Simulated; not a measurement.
What strain does to PNO (I2_12_12_1)

PNO (I2_12_12_1) from a database of computed structures, relaxed with r2SCAN in a PAW code. The symmetry is I2_12_12_1 (No. 24, orthorhombic); a = 4.446 Å, b = 4.772 Å, c = 7.024 Å in the conventional setting, 12.42 Å³ an atom. P has 2 N at 1.56 Å and 2 O at 1.60 Å; N has 2 P at 1.56 Å; O has 2 P at 1.60 Å.

The axes x, y and z are those of this cell:
```
P N O
1.0
    -2.22285    2.38607    3.51222
     2.22285   -2.38607    3.51222
     2.22285    2.38607   -3.51222
P N O
2 2 2
Direct
  0.61094 0.86094 0.75000
  0.88906 0.63906 0.25000
  0.75000 0.89458 0.14458
  0.25000 0.60542 0.35542
  0.87537 0.75000 0.62537
  0.62463 0.25000 0.87463
```

Unstrained: With PBE the valence top lies at X and the conduction bottom at Γ, 5.255 eV higher; the smallest vertical gap, at Γ, is 5.710 eV. The r2SCAN gap is indirect, 5.811 eV (X to Γ), below the direct gap of 6.281 eV at Γ. With HSE06 the valence top lies at X and the conduction bottom at Γ, 6.742 eV higher; the smallest vertical gap, at Γ, is 7.247 eV. Meshes: PBE 8×8×8, r2SCAN 8×8×8, HSE06 4×4×4. Strains are changes of length per length, and xy shears are angles. After each strain the atoms were relaxed again with r2SCAN in this cell and within any symmetry left, so distortions that break it or need a larger cell weren't tested; points keep the names that they have in the unstrained zone. The values are computed, spin-unpolarised, and not measurements.

Changes of the least gap in eV (an overlap counts as a negative gap):

| strain | volume change (%) | space group | PBE | r2SCAN | HSE06 | energy rise, r2SCAN (meV/atom) |
| --- | --- | --- | --- | --- | --- | --- |
| epitaxial -0.34 % in the xy plane, free normal strain +0.20 % | -0.5 | I2_12_12_1 | -0.005 | -0.003 | -0.005 | 0.1 |
| xy shear, engineering strain (angle) -0.35 % | 0.0 | C2 | 0.000 | 0.000 | 0.000 | 0.0 |
| uniaxial +5.36 % along z | +5.4 | I2_12_12_1 | -0.315 | -0.290 | -0.183 | 18.5 |

Epitaxial -0.34 % in the xy plane, free normal strain +0.20 %. HSE06: the gap goes from 6.742 to 6.737 eV (-0.005 eV). Stress change with r2SCAN, compression positive: xx +0.24, yy +0.30, zz -0.01 GPa.

Xy shear, engineering strain (angle) -0.35 %. HSE06: the gap goes from 6.742 to 6.742 eV (0.000 eV). Stress change with r2SCAN, compression positive: xx 0.00, yy -0.01, zz 0.00, xy +0.19 GPa.

Uniaxial +5.36 % along z, other directions held. HSE06: the gap goes from 6.742 to 6.559 eV (-0.183 eV). Stress change with r2SCAN, compression positive: xx -2.37, yy -1.97, zz -9.07 GPa.

The meshes of the hybrids are coarse, so their gaps aren't converged to the digits shown.

Wall times with 6 atoms in the input: PBE single point (4 runs), 5.2 to 9.6 s each; r2SCAN single point (4 runs), 10 to 16 s each; HSE06 single point (4 runs), 26 to 35 s each. They ran on 4 threads of Arm Neoverse V2. Launch command: `dft run input.yaml --threads 4 --pin off --max-ram 4608MiB --backend cpu --events-out ev --progress --plain --runs-dir out`. This isn't a like-for-like benchmark. The hosts were shared, so the times are rough. The program was a development build.
